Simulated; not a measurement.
Crystal: CrB4.

```
Cr B
1.0
    -1.43585    2.37410    2.74280
     1.43585   -2.37410    2.74280
     1.43585    2.37410   -2.74280
Cr B
1 4
Direct
  0.00000 0.00000 0.00000
  0.53740 0.34410 0.19330
  0.46260 0.65590 0.80670
  0.84920 0.65590 0.19330
  0.15080 0.34410 0.80670
```

Base run:

- Program: an electronic-structure code
- Functional: r2SCAN
- Potentials or basis: built-in PAW
- Cutoff: 500 eV (not typed: the program's choice for these potentials)
- k mesh: 8 × 8 × 8
- Occupations: fermi-dirac, width 0.05 eV
- Spin: collinear spin, ferromagnetic start
- Starting moments: [3.0, 0.0, 0.0, 0.0, 0.0] μB
- Hubbard terms: Cr d U = 5 eV

Its results: band gap on the k mesh none (metal or under the smearing width); pressure 15.8 GPa; net moment 1.80 μB per cell; site moments Cr +2.10; B -0.10 μB; largest force 0.893 eV/Å.

**Question.** The run is repeated on the same cell with these changes: hubbard terms from Cr d U = 5 eV to Cr d U = 3 eV. What comes out?

**Answer.** Band gap on the k mesh none (metal or under the smearing width); pressure 9.1 GPa; net moment 1.51 μB per cell; site moments Cr +1.65; B -0.06 μB; largest force 0.727 eV/Å.

Caveats: the magnetic or orbital state may not be the lowest; a cell with one magnetic atom can't hold antiferromagnetic order, which such compounds often take; the PAW data sets come from PBE, with cores solved anew for the run's functional, which leaves a small shift of forces and pressure; the U is typed as a test and isn't derived for this compound.

Of two timed runs behind this (inputs of 5 atoms), the shorter took 47 s of wall time and the longer 62 s, on 2 threads of Arm Neoverse V2. Launch command: `dft run input.yaml --threads 2 --pin off --max-ram 5632MiB --backend cpu --events-out ev --progress --plain --runs-dir out`. The hosts were shared, so the times are rough. The program was a development build.
